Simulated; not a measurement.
ScPt: do energies and stresses tell the same story?

The calculation used an electronic-structure code, DFT PBEsol, scalar-relativistic, plane waves, PAW.

Cutoff 420 eV; k points 14×14×14 on the computed 2-atom cell (Γ-centred); Gaussian smearing, width 0.10 eV; no spin polarisation.

Relaxed cell: Pm-3m, a = 3.260 Å, b = 3.260 Å, c = 3.260 Å, α = 90.00°, β = 90.00°, γ = 90.00°, 2 atoms in the primitive cell. Whether it is the stable form of this composition wasn't checked.

Energies at zero smearing and pressures from the stress tensor, at volumes with shape and atoms relaxed:
| V (Å³/atom) | E − E(first) (meV/atom) | P (GPa) |
| --- | --- | --- |
| 15.248 | 0.00 | 25.48 |
| 15.768 | -69.37 | 17.49 |
| 16.288 | -114.80 | 10.69 |
| 16.807 | -139.87 | 4.90 |
| 17.327 | -147.56 | -0.04 |
| 17.847 | -140.43 | -4.25 |
| 18.367 | -120.66 | -7.83 |
| 19.060 | -77.87 | -11.78 |

Task: Check P = −dE/dV between neighbouring volumes, and get the bulk modulus from the pressures alone.

Result: With 1 eV/Å³ = 160.2 GPa:
| middle V (Å³/atom) | −ΔE/ΔV (GPa) | mean P (GPa) |
| --- | --- | --- |
| 15.508 | 21.380 | 21.483 |
| 16.028 | 14.003 | 14.089 |
| 16.548 | 7.727 | 7.797 |
| 17.067 | 2.371 | 2.432 |
| 17.587 | -2.199 | -2.144 |
| 18.107 | -6.095 | -6.042 |
| 18.713 | -9.891 | -9.808 |

The two differ by 0.10 GPa at most. The mean of two end pressures misses the average over a step by about ΔV² P″/12, up to 0.11 GPa here; with that taken off 0.01 GPa remains. Around V = 17.327 Å³/atom, the two neighbours give B = −V ΔP/ΔV = 17.327 × 9.15 / 1.040 = 152.5 GPa, against B0 = 151.9 GPa from the Birch–Murnaghan fit of the energies.

Spin–orbit coupling is left out, which can shift energies with elements as heavy as these.

Wall time of the runs with 2 atoms in the input, where recorded: PBEsol single point (8 runs), 3.5 to 21 s each on one thread of Arm Neoverse V1; PBEsol cell relaxation, 16 s on one thread of Arm Neoverse V2. Launch command: `dft run input.yaml --threads 1 --pin off --max-ram 2560MiB --backend cpu --events-out ev --progress --plain --runs-dir out`. Each time covers all that its run computed. The hosts were shared, so the times are rough. The program was a development build.
